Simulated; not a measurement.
# ZrPRu (P-62m) in the unnamed code: settings compared

One crystal, ZrPRu, is run at these levels: HSE06, PBE0; tasks: single point.

All numbers are computed with the unnamed code; they aren't measurements. Logs are shortened: lines on timing, memory, paths and dates and some standing lists are left out, and cuts for length are marked.

### Step 1. The crystal as given

The structure is hexagonal, space group P-62m (No. 189). The conventional cell has a = 6.454 Å, b = 6.454 Å, c = 3.801 Å, α = 90.00°, β = 90.00°, γ = 120.00°. Around Ru (site symmetry m2m) lie 4 P at 2.47 to 2.49 Å and 2 Ru at 2.73 Å. Zr (site symmetry m2m) is surrounded by 5 P at 2.68 to 2.72 Å and 6 Ru at 2.90 to 3.01 Å. P (site symmetry -62m) is surrounded by 6 Ru at 2.47 Å and 3 Zr at 2.68 Å. Around P (site symmetry -6) lie 3 Ru at 2.49 Å and 6 Zr at 2.72 Å.

The cell is a database's computed one.

### Step 2. Single point, HSE06

Contents of input:

```
crystal:
  lattice:
    - [6.4543810399, 0.0, 0.0]
    - [-3.22719052, 5.5896579463, 0.0]
    - [0.0, 0.0, 3.80104855]
  atoms:
    - { symbol: Ru, position: [0.0, 0.24439269, 0.5] }
    - { symbol: Ru, position: [0.24439269, 0.0, 0.5] }
    - { symbol: Ru, position: [0.75560731, 0.75560731, 0.5] }
    - { symbol: Zr, position: [0.0, 0.58407478, 0.0] }
    - { symbol: Zr, position: [0.58407478, 0.0, 0.0] }
    - { symbol: Zr, position: [0.41592522, 0.41592522, 0.0] }
    - { symbol: P, position: [0.0, 0.0, 0.0] }
    - { symbol: P, position: [0.3333333333, 0.6666666667, 0.5] }
    - { symbol: P, position: [0.6666666667, 0.3333333333, 0.5] }
hamiltonian:
  xc: hse06
  pseudopotentials: { kind: paw }
kpoints:
  mp_grid: { grid: [4, 4, 6] }
scf:
  occupations: { method: fermi_dirac, width: 0.05 }
output:
  forces: true
  stress: true
  eigenvalues: true
```

Potentials or basis: unnamed-code PAW.

What it wrote:

```text
Warning: output.stress: scf.convergence.dr2_threshold = 1e-7 eV (the SCF's general default) is looser than the 9e-10 eV advised for a printed stress (1e-10 eV for each atom of the cell: 9). What an SCF threshold leaves in a stress goes as its square root, and in the free energy as the threshold itself, and one threshold admits the most on a small cell: of the crystals measured, under no hybrid functional and no lock of the moments, on runs that ended without the residual-converged pass, on stresses that held no estimate of that error, the worst erred by over 100 MPa in a component at 1e-7 eV an atom and by under 5 at 1e-10. Set scf.convergence.dr2_threshold to 9e-10 eV or tighter. The threshold is an SCF's pass mark: one that does not reach it within its budget of iterations ends unconverged, or closes short of it on a stop that the run arms, and scf.convergence.dr2_threshold's page says what that costs each kind of run
Warning: output.stress: scf.exx.energy_threshold = 1e-6 eV is looser than the 9e-8 eV advised for a stress under a hybrid functional (1e-8 eV for each atom of the cell: 9). Every SCF of the exchange loop can meet its threshold on dr2 while the loop round them stops early: no threshold on dr2 bounds what that leaves in the stress. Set scf.exx.energy_threshold to 9e-8 eV or tighter. The threshold is the loop's pass mark: a loop that does not reach it within its budget of cycles ends unconverged, and scf.exx.energy_threshold's page has the law
GPUs: using 1 of 1 available (devices: 1).
Engine: dft, x86_64-unknown-linux-gnu
Pseudopotentials: kind: paw
Pseudopotential: Ru, paw, valence charge 16, recommended cutoff 420 eV (normal), Ru.paw
Pseudopotential: Zr, paw, valence charge 12, recommended cutoff 420 eV (normal), Zr.paw
Pseudopotential: P, paw, valence charge 5, recommended cutoff 420 eV (normal), P.paw
Functional definition: HSE06
  parameter a = 0.25
  parameter omega = 0.11/bohr
  exchange = pbe_x - a*pbe_x_sr(omega) + a*exact_x_sr(omega)
  correlation = pbe_c
device memory: the entry about to start is reckoned to put 1.9 GiB on a device that reports 63.9 GiB free (of which the cap on the GPU budget leaves the run 18.0 GiB)
GPU FFT provider: cuFFT
GPU libraries: cuBLAS 13.8.2, cuFFT 12.4.0, cuSOLVER 12.3.4
Crystal: 9 atoms, lattice volume = 137.133 Å³
Basis set: ecut = 420 eV, 2725 PW (Γ), exchange–correlation on 90×90×54 points (8 copies of the dense FFT grid, shifted against one another)
Bands: 60, of which v1, the nominal top of the filled ones, is band 50 counted from 1 (49 counted from 0)
Symmetry: 12 space group operations
Space group: P-62m (ITA 189), of the structure as read, at distance tolerance 5.2e-5 Å
k-points: 16 of 96 (time reversal used)
Non-local potential: Ru, projectors of the file, l = 0: 3, l = 1: 2, l = 2: 2, l = 3: 1
Non-local potential: Zr, projectors of the file, l = 0: 3, l = 1: 2, l = 2: 2, l = 3: 2
Non-local potential: P, projectors of the file, l = 0: 2, l = 1: 2, l = 2: 2
PAW form: soft (Blöchl's): semilocal exchange-correlation on the pseudo side does not see the compensation charge
PAW frozen core: Ru, regenerated for the run's functional, and the local potential with it (the file was generated under x = pbe(κ = 0.804, μ = 0.2195149727645171), c = pbe(β = 0.06672455060314922))
PAW frozen core: Zr, regenerated for the run's functional, and the local potential with it (the file was generated under x = pbe(κ = 0.804, μ = 0.2195149727645171), c = pbe(β = 0.06672455060314922))
PAW frozen core: P, regenerated for the run's functional, and the local potential with it (the file was generated under x = pbe(κ = 0.804, μ = 0.2195149727645171), c = pbe(β = 0.06672455060314922))
PAW one-centre angular grid: Ru, 590 points (default); XC on 64 Gauss nodes
PAW one-centre angular grid: Zr, 590 points (default); XC on 64 Gauss nodes
PAW one-centre angular grid: P, 110 points (default); XC on 64 Gauss nodes
Initial density: superposition of atomic densities (neutral atoms: chi_scale 0, normalization atom), corrected by the library's trained network
Initial wavefunctions: pseudopotential atomic-orbital guess
GPU buffer pool allocated for 54675 grid points (all kernels)
GPU transforms: local potential and band sums: pruned to the plane-wave sphere, on 45×45×25
Functional: x = pbe(κ = 0.804, μ = 0.2195149727645171), c = pbe(β = 0.06672455060314922), warm-up for x = pbe(κ = 0.804, μ = 0.2195149727645171) + 0.25 (exact − pbe) at short range (hse, ω = 0.20786987370883472 Å⁻¹), c = pbe(β = 0.06672455060314922); HSE06 as pw.x's `hse` composes it (authors' and Libxc's form: `xc: wpbeh`)
SCF iter   1: F=—  HF=-32464.781090 eV  |F-HF|=—  |Δ(HF+E_count)|=         —  Δρ=6.94e-3  dr2=6.35e-2  ethr=1.77e-3  ⟨swp⟩=5.4  Hψ=3860  notcnv=0
preconditioner: auto → Kerker (q_TF=auto, 2.584 Å⁻¹)  [metal: Δε(μ)=0.041 eV  Ē_g=6.117 eV  σ=0.050 eV  W_gap=0.20  n_scr=44 (ndim 8)  ℏωp=22.6 eV  f_vac=0.000  D(μ)=5.51/eV (n_scr^D=44)]
SCF iter   2: F=—  HF=-32464.776221 eV  |F-HF|=—  |Δ(HF+E_count)|=   4.87e-3  Δρ=3.45e-3  dr2=1.91e-2  ethr=6.42e-5  ⟨swp⟩=3.1  Hψ=1968  notcnv=0
iter 3 solved again at ethr=4.28e-7 eV; its pass at ethr=1.93e-5 eV (dr2=4.24e-4 eV) is discarded
SCF iter   3: F=—  HF=-32464.774533 eV  |F-HF|=—  |Δ(HF+E_count)|=   1.69e-3  Δρ=6.12e-4  dr2=4.78e-4  ethr=4.28e-7  ⟨swp⟩=3.9  Hψ=4423  notcnv=0
[... 45 lines left out ...]
SCF iter   7: F=—  HF=-32479.366736 eV  |F-HF|=—  |Δ(HF+E_count)|=   1.48e-8  Δρ=1.29e-6  dr2=1.38e-9  ethr=2.42e-12 (applied; sched 1.08e-12)  ⟨swp⟩=5.6  Hψ=2804  notcnv=0
SCF iter   8: F=—  HF=-32479.366736 eV  |F-HF|=—  |Δ(HF+E_count)|=  3.20e-10  Δρ=1.28e-7  dr2=3.57e-10  ethr=1.54e-12 (applied; sched 1.08e-12)  ⟨swp⟩=3.0  Hψ=1837  notcnv=0
SCF iter   9: F=-32479.366736 eV  HF=-32479.366736 eV  |F-HF|=5.09e-11  |Δ(HF+E_count)|=   1.62e-9  Δρ=4.03e-7  dr2=1.02e-10  ethr=1.74e-12 (applied; sched 1.00e-12)  ⟨swp⟩=3.9  Hψ=2052  notcnv=0
SCF 3 converged in 9 iterations: F = -32479.366736 eV  dr2 = 1.02e-10
  Residual-converged pass: ⟨swp⟩=3.0  Hψ=2005  notcnv=0  max |occ|·‖R‖ = 2.5e-7 eV (tolerance 2.7e-7 eV)  dr2=1.02e-10  dr2_onsite=4.61e-12  max |Δocc| = 7.6e-13
hybrid outer 2: dexx = +3.750e-6 eV, tail = 4.94e-8 eV, Δε = 2.74e-3 eV (about 6.39e-5 eV left of the loop's levels), ΔF = 2.19e-2 eV/Å (tail 2.29e-3)
GPU FFT provider: cuFFT
GPU libraries: cuBLAS 13.8.2, cuFFT 12.4.0, cuSOLVER 12.3.4
GPU buffer pool allocated for 54675 grid points (all kernels)
GPU transforms: local potential and band sums: pruned to the plane-wave sphere, on 45×45×25
Exchange kernel: α = 0.2500, screened, ω = 0.2079 Å⁻¹, Wigner–Seitz truncation, v(0) = 1046.7762 eV·Å³, q-mesh 4×4×6, nearest image of the exchange supercell L = 22.81 Å, pair-density grid 27×27×18, without the augmentation charges, whose exchange is taken in its separable form by FFT convolution over the k-point mesh (sized by the pseudopotential files, 40×40×27 at the most), smooth part of the exact exchange by density-matrix convolution in up to 6.53 GiB of GPU memory as planned if the GPU has room (build and FFT work areas not counted)
Frozen-core exchange: fock
SCF iter   1: F=—  HF=-32479.366737 eV  |F-HF|=—  |Δ(HF+E_count)|=         —  Δρ=4.51e-6  dr2=6.91e-9  ethr=2.49e-10  ⟨swp⟩=7.2  Hψ=2609  notcnv=0
preconditioner: auto → Kerker (q_TF=auto, 2.584 Å⁻¹)  [metal: Δε(μ)=0.057 eV  Ē_g=7.226 eV  σ=0.050 eV  W_gap=0.28  n_scr=44 (ndim 8)  ℏωp=22.6 eV  f_vac=0.000  D(μ)=2.39/eV (n_scr^D=8)]
SCF iter   2: F=—  HF=-32479.366737 eV  |F-HF|=—  |Δ(HF+E_count)|=   1.82e-9  Δρ=9.86e-7  dr2=1.71e-9  ethr=5.13e-12  ⟨swp⟩=3.2  Hψ=1877  notcnv=0
SCF iter   3: F=—  HF=-32479.366737 eV  |F-HF|=—  |Δ(HF+E_count)|=   5.74e-9  Δρ=9.10e-7  dr2=3.64e-10  ethr=2.03e-12 (applied; sched 1.00e-12)  ⟨swp⟩=4.0  Hψ=2367  notcnv=0
SCF iter   4: F=-32479.366737 eV  HF=-32479.366737 eV  |F-HF|=2.18e-11  |Δ(HF+E_count)|=  5.28e-10  Δρ=3.18e-7  dr2=4.46e-11  ethr=1.57e-12 (applied; sched 1.00e-12)  ⟨swp⟩=3.3  Hψ=1880  notcnv=0
SCF 4 converged in 4 iterations: F = -32479.366737 eV  dr2 = 4.46e-11
  Residual-converged pass: ⟨swp⟩=3.0  Hψ=2183  notcnv=0  max |occ|·‖R‖ = 2.6e-7 eV (tolerance 2.7e-7 eV)  dr2=4.46e-11  dr2_onsite=2.93e-12  max |Δocc| = 5.2e-13
hybrid outer 3: dexx = +9.483e-9 eV, tail = 1.44e-10 eV, Δε = 8.67e-5 eV (about 4.69e-6 eV left of the loop's levels), ΔF = 4.21e-4 eV/Å (tail 9.94e-5)
hybrid SCF converged: 3 outer / 21 inner (+9 warm-up), last move |dexx| = 9.48e-9 eV, tail = 1.44e-10 eV
Stability not checked: this state was not tested for a lower state beside it, because the functional holds exact exchange (a hybrid, or Hartree-Fock), whose exchange loop this test does not read (fock_operator; see scf.lower_state_search)
Free energy (F): -32479.366737 eV
Frozen-core exchange: fock
Harris-Foulkes:  -32479.366737 eV  (|F-HF|=2.18e-11)
Internal energy: -32479.344968 eV  (E = F + TS)
E sigma→0 (E₀):  -32479.355853 eV
Entropy (-TS):   -0.021768 eV (-2.419 meV/atom)
Fermi energy:    17.998692 eV
--- Per-component energies (eV) ---
  E_band       = -603.410920
  E_kinetic    = 2777.341179
  E_local      = -6894.127967  (includes V_loc(G=0)·N_el)
  E_nonlocal   = 1356.179033
  E_hartree    = 2378.862402
  E_xc         = -1007.635060
  E_vxc        = -1187.245728  (∫ρ·V_xc dr)
  E_exx        = -285.205606  (= α·E_x^exact, valence–valence)
  E_paw        = -20925.358511  (= ΣΔE_a)
  E_vpaw       = -842.870599  (= ΣTr[D̂ρ^β])
  E_aug_tail   = -0.000428  (compensation charges beyond the density's cutoff)
  E_ewald      = -9876.519630
  E_core_change = -2.880382  (= ΣΔE_core)
  E_smearing   = -0.021768  (= −TS)
  E_closure    = 0.000000  (closes the sum)
  Σ components = -32479.366737   (vs F -32479.366737, Δ=0.00e0)
--- Forces (eV/Å), atoms counted from 1 ---
  atom   1  Ru    -0.06029137     0.10442772     0.00000000
  atom   2  Ru     0.12058275     0.00000000     0.00000000
  atom   3  Ru    -0.06029137    -0.10442772     0.00000000
  atom   4  Zr     0.05570150    -0.09647783     0.00000000
  atom   5  Zr    -0.11140301    -0.00000000     0.00000000
  atom   6  Zr     0.05570150     0.09647783     0.00000000
  atom   7  P      0.00000000     0.00000000     0.00000000
  atom   8  P     -0.00000000    -0.00000000     0.00000000
  atom   9  P     -0.00000000    -0.00000000     0.00000000
  max |Σ_I F_I| component: 1.18e-16 eV/Å
--- Stress (GPa, compression-positive) ---
       -4.277209      -0.000000       0.000000
       -0.000000      -4.277209      -0.000000
        0.000000      -0.000000      -2.761843
  P = ⅓ Tr σ = -3.7721 GPa (-37.721 kbar)
--- Band table (eV; the first three rows and the last of 16) ---
  k-point 0: bands = ["-58.9421", "-58.8994", "-58.8994", "-34.8125", "-34.7657", "-34.7657", "-27.9865", "-27.7430", "-27.7430", "-27.5559", "-27.5559", "-27.5146", "-27.4431", "-27.3933", "-27.3933", "-11.8427", "-11.6215", "-11.6215", "-11.5169", "-11.4427", "-11.4427", "-11.4177", "-11.3011", "-11.3011", "3.5698", "4.8782", "5.6650", "10.9399", "10.9399", "11.1056", "11.6757", "11.6757", "12.2601", "12.7759", "13.1998", "13.1998", "13.9074", "13.9074", "14.4549", "14.5727", "14.5727", "15.1637", "15.2673", "15.2673", "15.6427", "15.6427", "17.2463", "17.8267", "18.0161", "18.0161", "18.8696", "19.0469", "19.0469", "19.6088", "19.7960", "19.7960", "20.6517", "21.1295", "21.1295", "21.4349"]
  k-point 1: bands = ["-58.9421", "-58.8994", "-58.8994", "-34.8113", "-34.7633", "-34.7633", "-27.9860", "-27.7444", "-27.7444", "-27.5554", "-27.5554", "-27.5140", "-27.4452", "-27.3970", "-27.3970", "-11.8349", "-11.6147", "-11.6147", "-11.5663", "-11.4771", "-11.4771", "-11.4165", "-11.2983", "-11.2983", "3.8544", "4.9753", "5.5023", "11.0341", "11.2127", "11.2127", "11.8673", "11.8673", "12.3848", "12.4358", "12.9189", "12.9189", "13.9486", "13.9486", "14.1478", "14.1729", "14.1729", "14.9262", "15.2384", "15.2384", "16.2693", "16.2693", "17.2847", "17.7914", "18.1728", "18.1728", "18.8437", "18.8437", "19.0495", "19.7810", "19.8391", "19.8391", "20.0693", "20.6590", "20.6590", "21.3196"]
  k-point 2: bands = ["-58.9419", "-58.8992", "-58.8992", "-34.8088", "-34.7587", "-34.7587", "-27.9850", "-27.7472", "-27.7472", "-27.5542", "-27.5542", "-27.5128", "-27.4494", "-27.4042", "-27.4042", "-11.8191", "-11.6632", "-11.6013", "-11.6013", "-11.5449", "-11.5449", "-11.4142", "-11.2928", "-11.2928", "4.5127", "5.1747", "5.2007", "10.8738", "11.2728", "11.7503", "11.7503", "12.0670", "12.0670", "12.4412", "12.4412", "12.7682", "13.9769", "14.1242", "14.1242", "14.3968", "14.3968", "15.0575", "15.3565", "15.3565", "16.3890", "16.3890", "16.6523", "17.0932", "17.5810", "17.5810", "19.1336", "19.3776", "19.3776", "19.5232", "19.8014", "19.8014", "20.0850", "20.0850", "21.0555", "22.4393"]
  k-point 15: bands = ["-58.9419", "-58.8991", "-58.8991", "-34.7901", "-34.7732", "-34.7572", "-27.9842", "-27.7483", "-27.7471", "-27.5560", "-27.5548", "-27.5108", "-27.4569", "-27.4056", "-27.4041", "-11.7086", "-11.6608", "-11.6185", "-11.6103", "-11.5878", "-11.5147", "-11.4628", "-11.3676", "-11.3373", "4.9339", "5.1345", "5.2524", "10.0620", "10.8937", "11.3484", "12.0964", "12.1770", "12.3753", "12.4887", "12.7378", "12.9211", "14.4270", "14.6514", "14.6727", "14.7976", "14.9326", "14.9910", "15.1081", "15.4551", "15.6910", "16.0354", "16.1125", "16.1131", "16.5445", "16.6338", "19.0119", "19.6802", "20.1965", "20.4402", "20.6424", "20.7740", "20.8801", "21.2260", "21.6213", "21.8969"]
```

Wall time 79 s (1 × NVIDIA H100 80GB HBM3 with 2 threads of AMD EPYC 7R13 (Zen 3), shared host); peak memory 4.1 GiB.

Results:

| Quantity | Value |
| --- | --- |
| Free energy | -32479.3667 eV |
| Pressure | -3.8 GPa |
| Largest force | 0.121 eV/Å |
| Band gap on the k mesh | none (metal or under the smearing width) |

Forces in eV/Å, atoms in the order of the input:
```
Ru  -0.060  0.104  0.000
Ru   0.121  0.000  0.000
Ru  -0.060 -0.104  0.000
Zr   0.056 -0.096  0.000
Zr  -0.111  0.000  0.000
Zr   0.056  0.096  0.000
P    0.000  0.000  0.000
P    0.000  0.000  0.000
P    0.000  0.000  0.000
```

Caveat: the PAW data sets come from PBE, with cores solved anew for the run's functional, which leaves a small shift of forces and pressure; the thresholds are loose for stress.

### Step 3. Single point, PBE0

Edit input of step 2 so:

```diff
@@ -16,3 +16,3 @@
 hamiltonian:
-  xc: hse06
+  xc: pbe0
   pseudopotentials: { kind: paw }
@@ -26 +26,5 @@
   eigenvalues: true
+  write_density: true
+  write_potential: true
+  elf: true
+  volumetric_format: npy
```

Potentials or basis: unnamed-code PAW.

Wall time 91 s (1 × NVIDIA H100 80GB HBM3 with 2 threads of AMD EPYC 7R13 (Zen 3), shared host); peak memory 4.1 GiB.

The run converged. Its results:

```
Free energy            : -32477.4407 eV
Pressure               : -3.8 GPa
Largest force          : 0.142 eV/Å
Band gap on the k mesh : none (metal or under the smearing width)
```

Forces on the atoms (eV/Å):
```
Ru  -0.064  0.111  0.000
Ru   0.129  0.000  0.000
Ru  -0.064 -0.111  0.000
Zr   0.071 -0.123  0.000
Zr  -0.142  0.000  0.000
Zr   0.071  0.123  0.000
P    0.000  0.000  0.000
P    0.000  0.000  0.000
P    0.000  0.000  0.000
```

Stress tensor (GPa, compression positive):
```
-4.26  0.00  0.00
 0.00 -4.26  0.00
 0.00  0.00 -2.99
```

Levels at points of the mesh, in eV from the Fermi level:
```
             k point  band 46  band 47  band 48  band 49  band 50  band 51  band 52  band 53  band 54  band 55
  (0.00, 0.00, 0.00)    -2.80    -1.14    -0.52     0.19     0.19     1.15     1.30     1.30     1.88     2.07
 (0.00, 0.00, -0.50)    -2.31    -2.31    -2.01    -1.44    -1.44     1.44     1.86     1.86     1.96     1.96
 (0.00, -0.50, 0.00)    -2.15    -1.91    -1.06    -0.93    -0.50     0.31     1.61     1.74     2.17     2.30
(0.00, -0.50, -0.50)    -2.44    -2.39    -2.27    -1.91    -1.78     1.27     1.77     2.61     2.70     3.02
```

Caveat: the PAW data sets come from PBE, with cores solved anew for the run's functional, which leaves a small shift of forces and pressure; the thresholds are loose for stress.
